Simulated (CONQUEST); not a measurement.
The system is TaS2.

```xyz
6
Lattice="3.3500 0.0000 0.0000 0.0000 5.8024 0.0000 0.0000 0.0000 5.8600" Properties=species:S:1:pos:R:3 pbc="T T T"
Ta    1.6691    2.9131    5.8476
Ta    3.3441    0.0120    5.8476
S     1.6722    4.8334    1.4736
S     3.3472    1.9323    1.4736
S     0.0073    3.8431    4.4195
S     1.6823    0.9419    4.4195
```

The cell isn't the ideal one: atoms moved at random, drawn with an rms of 0.05 Å.

Base run:

```yaml
Program: CONQUEST 1.3
Functional: PBE
Potentials_or_basis: PseudoDojo NC PBE, DZP, multi-site functions of range 12 bohr, grid cutoff 120 Ha
k_mesh: 8 × 5 × 5
Occupations: fermi-dirac, width 0.05 eV
Spin: no spin polarisation
```

Its results: band gap on the k mesh none (metal or under the smearing width); pressure 11.0 GPa; largest force 2.024 eV/Å.

Problem. The run is repeated on the same cell with these changes: potentials or basis from PseudoDojo NC PBE, DZP, multi-site functions of range 12 bohr, grid cutoff 120 Ha to PseudoDojo NC PBE, DZP, multi-site functions of range 5 bohr, grid cutoff 120 Ha. What comes out?

Solution. Band gap on the k mesh none (metal or under the smearing width); pressure 12.4 GPa; largest force 2.166 eV/Å.

Caveats: multi-site functions contract the basis, which raises the energy a little and makes forces and stress less exact; the basis of atomic orbitals isn't converged, which shifts pressures, moduli and gaps; the box holds several primitive cells, so bands are folded and the points are those of the box's own zone (some runs).

Run times: of two timed runs behind this (PBE single point), the shorter took 75 s of wall time and the longer 3.6 min, on one thread of Intel Xeon Platinum 8488C (Sapphire Rapids). Launch command: `Conquest`. The hosts were shared with other jobs.
